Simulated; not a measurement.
**SiO2: enthalpy against pressure**

SiO2, Ima2, a = 9.789 Å, b = 8.533 Å, c = 5.091 Å. This isn't the usual stable structure of the compound. The program: LDA, PAW, 420 eV, Γ-centred 6×6×6 mesh on 12 atoms, Gaussian smearing 0.02 eV; no spin polarisation. Cell and atoms are relaxed at each pressure, and no other structure is tried, so the rows at high pressure may lie past a change of phase. y is the enthalpy over the state at zero pressure; there V0 = 17.720 Å³/atom. The pressures are the targets, met within 0.04 GPa.

```tsv
P (GPa)	y (eV/atom)
-1.0	-0.1131
0.0	0.0000
1.0	0.1082
4.0	?
12.0	0.9799
25.0	1.7395
```

Q: Fit y = c1 P + c2 P² + c3 P³ to the other rows, say what c1 and c2 mean, and predict the missing value.

A: Least squares on the rows shown. y = 0.11051 P − 0.0031121 P² + 5.8997×10⁻⁵ P³. Since dH/dP = V, c1 is V0: 0.11051 eV/GPa × 160.2 = 17.704 Å³ against 17.720; c2 = −V0/(2B0) gives B0 = 18 GPa, where a Birch–Murnaghan fit to the volumes of the same runs (not shown) gives 22 GPa: a cubic over this range folds the higher terms into c2. Above P = −c2/(3 c3) = 18 GPa the cubic's slope, the volume, would rise with pressure, so the form fails there. At P = 4.0 the fit asked for gives 0.3960 eV/atom. The run gave 0.4003 eV/atom, so the fit is 0.0043 eV/atom too low, 0.23 % of the span of the series, against an rms of 0.0005 eV/atom on the fitted rows. With a term in P⁴ added, a fit to the same known rows (none to spare) predicts 0.4025 eV/atom, a smaller miss on the other side.

The mesh isn't the same in all rows (6×6×6, 8×8×8).

Cost: 6 runs of about 61 core-minutes in all, on Arm Neoverse V1 (shared hosts).